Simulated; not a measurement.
# Ga2AsP (R3m), generalised stacking fault

Level of theory: DFT PBEsol, scalar-relativistic, plane waves, PAW. Settings: plane waves to 420 eV, k-mesh 8×8×2 (Γ-centred), Gaussian smearing 0.05 eV. No spin polarisation. Energies are free energies at this smearing, counted from the undisturbed cell; pressure is positive in compression.

Zero of the scan (relaxed at this level; it needn't be the usual structure):

```
Ga P As
1.0
    -1.96108   -3.39669    0.00000
     1.96108   -3.39669    0.00000
     0.00000    0.00000   19.22588
Ga P As
6 3 3
Direct
  0.00000 0.00000 0.60305
  0.33333 0.33333 0.93639
  0.66667 0.66667 0.26972
  0.00000 0.00000 0.10813
  0.33333 0.33333 0.44146
  0.66667 0.66667 0.77480
  0.00000 0.00000 0.23066
  0.33333 0.33333 0.56399
  0.66667 0.66667 0.89733
  0.00000 0.00000 0.73036
  0.33333 0.33333 0.06369
  0.66667 0.66667 0.39702
```

The cut lies on the cell's a–b face, a (0 0 -1) plane (indices in the standard cell, whose axes needn't be the Cartesian ones shown) of area 13.32 Å², between layers 2.45 Å apart. Vector c is tilted by f times 1·a + 0·b (length 3.922 Å) with the atoms' Cartesian places fixed: one unrelaxed fault a cell.

```csv
f,γ (mJ/m²),"shear traction, the slope of γ along the slip (GPa)",gap on the mesh (eV)
0.0000,0,0.0,0.95
0.1000,72,3.7,0.90
0.2000,?,?,0.76
0.3000,663,10.5,0.38
0.4000,1059,8.6,0.08
0.5000,1241,0.0,0.00
```

By symmetry 0.6000 repeats 0.4000, 0.8000 repeats 0.2000, 0.7000 repeats 0.3000, 0.9000 repeats 0.1000 in energy, with the opposite slope along the path. Where the gap reads zero the k-mesh, chosen for the insulator, is on the coarse side.

**Question.** Give the withheld values.

**Answer.** γ (mJ/m²) at f = 0.2000: 297; shear traction, the slope of γ along the slip (GPa) at f = 0.2000: 7.7.

Cost: 6 runs of about 6.5 core-minutes in all, on Intel Xeon 6975P-C (Granite Rapids) (shared hosts).